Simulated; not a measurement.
All numbers below come from DFT PBE, scalar-relativistic, plane waves, PAW. All cells share a 420 eV cutoff and Γ-centred k meshes spaced at most about 0.3 Å⁻¹ (about 0.25 or finer for metals, 2π included). No spin polarisation.

These are static total energies at zero pressure.

Task: Which of these relaxed structures of Mo₂SeS₃ is the lowest in energy?
A. Space group I4/mmm (No. 139), tetragonal, a = 3.691 Å, c = 22.561 Å. Around Mo lie 4 S at 2.46 Å and 4 Mo at 2.61 Å; Se is surrounded by 4 S at 2.61 Å; S on a site of symmetry 4mm has 4 Mo at 2.46 Å; S on a site of symmetry 4/mmm is surrounded by 4 Se at 2.61 Å.
B. Space group P-6m2 (No. 187), hexagonal, a = 3.250 Å, c = 11.476 Å. Around Mo lie 3 S at 2.38 Å and 3 Se at 2.69 Å; Se has 6 Mo at 2.69 Å, 6 Se at 3.25 Å and 2 S at 3.39 Å; around S on a site of symmetry -6m2 lie 2 S at 2.34 Å; around S on a site of symmetry 3m lie 1 S at 2.34 Å, 3 Mo at 2.38 Å, 6 S at 3.25 Å and 1 Se at 3.39 Å.

Result: A. The other, B, lies 11 meV/atom higher. Counting S or Se atoms around Mo (for each partner element, those within 1.25 times its shortest distance or 1.15 times the sum of covalent radii, where it is the nearest in units of that sum or under 1.3): A has Mo 4; B has Mo 6. B holds S–S units of three or more atoms (shortest 2.34 Å); in A the shortest S–S distance is 3.69 Å. Both come from invented guesses. The lowest form computed isn't among them: it has space group P3m1 (No. 156), 22.1 Å³/atom, is reached from a Materials Project cell and lies 0.74 eV/atom below the best shown.

The k mesh leaves some 4 meV/atom of noise in the energy of each metallic cell. Weakly bound directions are ill-defined at this level, which has no dispersion term (I4/mmm), and this can change margins and order among such cells. Cells relaxed within their symmetry can be saddle points. Some structure types and database cells were kept out of the candidates from the start, so a known form may be missing.
